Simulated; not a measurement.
Eu:

```
CELL_PARAMETERS angstrom
-2.30300 2.30300 2.30300
2.30300 -2.30300 2.30300
2.30300 2.30300 -2.30300
ATOMIC_POSITIONS crystal
Eu 0.00000 0.00000 0.00000
```

Base run:

```yaml
Program: an electronic-structure code
Functional: PBE
Potentials_or_basis: all-electron LAPW, scalar-relativistic
Cutoff: 157 eV (chosen from the basis error)
Basis_error_allowed: 0.001 eV/atom
k_mesh: 8 × 8 × 8
Occupations: fermi-dirac, width 0.05 eV
Spin: collinear spin, ferromagnetic start
Starting_moments: "[7.0] μB"
```

Its results: pressure -1.5 GPa; net moment 7.36 μB per cell; site moments Eu +7.19 μB.

Problem. After a change of settings the same cell gave: pressure -2.5 GPa; net moment 7.37 μB per cell; site moments Eu +7.19 μB. Which change was it?
A. functional from PBE to r2SCAN
B. functional from PBE to PBEsol
C. functional from PBE to LDA

Solution. B.

PBEsol binds more tightly than PBE, so the same cell stands under less pressure.

Caveats: an open f shell can end in a state above the lowest.

Wall time of the runs: LDA band structure, 3 s; PBE band structure, 3.3 s; PBEsol band structure, 3.4 s; r2SCAN band structure, 8.5 s. They ran on 2 threads of AMD EPYC 9R45 (Zen 5). This isn't a like-for-like benchmark. The hosts were shared, so the times are rough. The program was a development build.
